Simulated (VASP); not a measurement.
# Ta2CS2 (P-3m1) in VASP: a series of runs, part 2 of 2

VASP 6.6.1.

### 3 Single point, PBE

This run uses another cell than the first one, of 17.80 Å³/atom, 1.078 times its volume.

File INCAR:

```
SYSTEM = Ta2CS2
ALGO = Fast
EDIFF = 1E-7
ENCUT = 520
GGA = PE
ISIF = 2
ISMEAR = 0
LASPH = .TRUE.
LCHARG = .FALSE.
LREAL = .FALSE.
LWAVE = .FALSE.
NBANDS = 27
NELM = 100
PREC = Accurate
SIGMA = 0.1
```

File KPOINTS:

```
k-points
0
G
  15 15 4
  0 0 0
```

File POSCAR:

```
Ta2CS2
1.0
    3.2864750390      0.0000000000      0.0000000000
   -1.6432375195      2.8461708727      0.0000000000
    0.0000000000      0.0000000000      9.5143299650
Ta C S
2 1 2
Direct
    0.6666666667      0.3333333333      0.8753357644
    0.3333333333      0.6666666667      0.1246642356
    0.0000000000      0.0000000000      0.0000000000
    0.3333333333      0.6666666667      0.7047360133
    0.6666666667      0.3333333333      0.2952639867
```

Potentials or basis: VASP PAW PBE potentials, release 64 (Ta_pv, C, S).

The run is started by

```
$ cat potpaw_PBE.64/Ta_pv/POTCAR potpaw_PBE.64/C/POTCAR potpaw_PBE.64/S/POTCAR > POTCAR
$ mpirun -np 1 vasp_std > vasp.out
```

OUTCAR:

```text
SYSTEM = Ta2CS2
   EDIFF = 1E-7
   ENCUT = 520
   GGA = PE
   ISIF = 2
   ISMEAR = 0
   LASPH = .TRUE.
   LREAL = .FALSE.
   NELM = 100
   PREC = Accurate

 ion  position               nearest neighbor table
   1  0.667  0.333  0.875-   3 2.24   3 2.24   3 2.24   4 2.50   4 2.50   4 2.50   2 3.04   2 3.04
                             2 3.04
   2  0.333  0.667  0.125-   3 2.24   3 2.24   3 2.24   5 2.50   5 2.50   5 2.50   1 3.04   1 3.04
[... 930 lines left out ...]
  --------------------------------------------------------------------------------------
  -------------------------------------------------------------------------------------
  Total        0.0650452      0.0650452      0.0741635     -0.0000000     -0.0000000      0.0000000
  in kB        1.1709979      1.1709979      1.3351537     -0.0000000     -0.0000000      0.0000000
  external PRESSURE =       1.2257165 kB  Pullay stress =       0.0000000 kB

 VOLUME and BASIS-vectors are now :
 -----------------------------------------------------------------------------
  energy-cutoff  :      520.00
  volume of cell :       89.00
      direct lattice vectors                 reciprocal lattice vectors
     3.286475039  0.000000000  0.000000000     0.304277376  0.175674625  0.000000000
    -1.643237519  2.846170873  0.000000000     0.000000000  0.351349249  0.000000000
     0.000000000  0.000000000  9.514329965     0.000000000  0.000000000  0.105104616

 POSITION                                       TOTAL-FORCE (eV/Angst)
 -----------------------------------------------------------------------------------
      1.64324      0.94872      8.32823         0.000000     -0.000000     -0.023923
     -0.00000      1.89745      1.18610         0.000000      0.000000      0.023923
      0.00000      0.00000      0.00000        -0.000000      0.000000      0.000000
     -0.00000      1.89745      6.70509        -0.000000      0.000000     -0.005738
      1.64324      0.94872      2.80924         0.000000      0.000000      0.005738
 -----------------------------------------------------------------------------------
    total drift:                               -0.000000      0.000000      0.000000

  FREE ENERGIE OF THE ION-ELECTRON SYSTEM (eV)
  ---------------------------------------------------
  free  energy   TOTEN  =       -45.7877850064 eV

  energy  without entropy=      -45.7793060528  energy(sigma->0) =      -45.78354553
```

OSZICAR:

```text
N       E                     dE             d eps       ncg     rms          rms(c)
DAV:   1     0.293690865005E+03    0.29369E+03   -0.20169E+04  5440   0.135E+03
DAV:   2    -0.340574310779E+02   -0.32775E+03   -0.31929E+03  6435   0.355E+02
DAV:   3    -0.505483837811E+02   -0.16491E+02   -0.16287E+02  7097   0.732E+01
DAV:   4    -0.508983224762E+02   -0.34994E+00   -0.34831E+00  7017   0.112E+01
DAV:   5    -0.509067434234E+02   -0.84209E-02   -0.84166E-02  7028   0.169E+00    0.305E+01
RMM:   6    -0.457607442759E+02    0.51460E+01   -0.15137E+01  6677   0.170E+01    0.135E+01
RMM:   7    -0.458089482015E+02   -0.48204E-01   -0.31628E+00  7276   0.763E+00    0.579E+00
RMM:   8    -0.457911715122E+02    0.17777E-01   -0.42609E-01  7158   0.295E+00    0.622E-01
RMM:   9    -0.457899770198E+02    0.11945E-02   -0.14294E-01  7195   0.159E+00    0.495E-01
RMM:  10    -0.457882887810E+02    0.16882E-02   -0.23039E-02  7647   0.742E-01    0.284E-01
RMM:  11    -0.457876413215E+02    0.64746E-03   -0.51628E-03  7212   0.381E-01    0.846E-02
RMM:  12    -0.457877588719E+02   -0.11755E-03   -0.12559E-03  7319   0.190E-01    0.698E-02
RMM:  13    -0.457877806459E+02   -0.21774E-04   -0.25397E-04  7584   0.882E-02    0.141E-02
RMM:  14    -0.457877835285E+02   -0.28827E-05   -0.54538E-05  7610   0.408E-02    0.150E-02
RMM:  15    -0.457877857654E+02   -0.22369E-05   -0.21134E-05  7706   0.222E-02    0.856E-03
RMM:  16    -0.457877848819E+02    0.88351E-06   -0.54730E-06  7149   0.119E-02    0.245E-03
RMM:  17    -0.457877850377E+02   -0.15582E-06   -0.14688E-06  7066   0.574E-03    0.178E-03
RMM:  18    -0.457877850064E+02    0.31320E-07   -0.21911E-07  5229   0.234E-03
   1 F= -.45787785E+02 E0= -.45783546E+02  d E =-.847895E-02
```

stdout:

```text
POSCAR found type information on POSCAR TaC S
 POSCAR found :  3 types and       5 ions
 scaLAPACK will be used
 LDA part: xc-table for (Slater+PW92), standard interpolation
 POSCAR, INCAR and KPOINTS ok, starting setup
 FFT: planning ... GRIDC
 FFT: planning ... GRID_SOFT
 FFT: planning ... GRID
 WAVECAR not read
 entering main loop
```

It took 3.2 min on 1 thread of Intel Xeon Platinum 8488C (Sapphire Rapids), shared host; peak memory 0.35 GiB.

What came out:

* Free energy: -45.7878 eV
* Pressure: 0.1 GPa
* Largest force: 0.024 eV/Å
* Band gap on the k mesh: none (metal or under the smearing width)

Forces on the atoms (eV/Å):
```
Ta   0.000  0.000 -0.024
Ta   0.000  0.000  0.024
C    0.000  0.000  0.000
S    0.000  0.000 -0.006
S    0.000  0.000  0.006
```

Caveat: this functional lacks dispersion, which binds the layers, so the pressure and a relaxed spacing across them are unreliable. The run has no spin-orbit coupling, so splittings on Ta are missing.
